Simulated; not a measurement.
# Pb under changes of volume

One of the cells (40.672 Å³/atom); the others are scaled copies at fixed shape and fractional positions:

```
Pb
1.0
     0.00000    3.43900    3.43900
     3.43900    0.00000    3.43900
     3.43900    3.43900    0.00000
Pb
2
Direct
  0.25000 0.25000 0.25000
  0.00000 0.00000 0.00000
```

This isn't the form of Pb at room conditions, which is fcc.

| Quantity | Value |
| --- | --- |
| Program | unnamed code |
| Functional | r2SCAN |
| Potentials or basis | all-electron LAPW, scalar-relativistic |
| Cutoff | 231 eV (chosen from the basis error) |
| Basis error allowed | 0.001 eV/atom |
| k mesh | 7 × 7 × 7 |
| Occupations | fermi-dirac, width 0.05 eV |
| Spin | no spin polarisation |

```csv
volume (Å³/atom),energy over the lowest point (meV/atom),pressure (GPa)
38.232,38.86,3.6
39.045,23.05,2.7
39.859,11.71,1.8
40.672,4.36,1.1
41.486,?,?
42.299,0.00,-0.2
43.112,2.27,-0.7
```

Task: What does the run at 41.486 Å³/atom give?

Result: Energy over the lowest point 0.60 meV/atom; pressure 0.4 GPa.

Worked out: A Birch-Murnaghan fit of order 3 (a polynomial in V^(-2/3)) to the other rows has its minimum at 42.05 Å³/atom with B0 = V·E''(V) = 30 GPa and B' = 4.8. It gives 0.58 meV/atom at 41.486 Å³/atom, against the run's 0.60, and -dE/dV = 0.4 GPa, against 0.4.

Energies are extrapolated to zero smearing.

Timing: 7 timed runs behind this (r2SCAN single point; inputs of 2 atoms) needed 55 to 83 s of wall time each (median 68 s), on one thread of Intel Xeon at 2.5 GHz (Skylake/Cascade Lake). Launch command: `dft run input.yaml --threads 1 --pin off --max-ram 3072MiB --backend cpu --events-out ev --progress --plain --runs-dir out`. The hosts were shared, and the program was a development build.
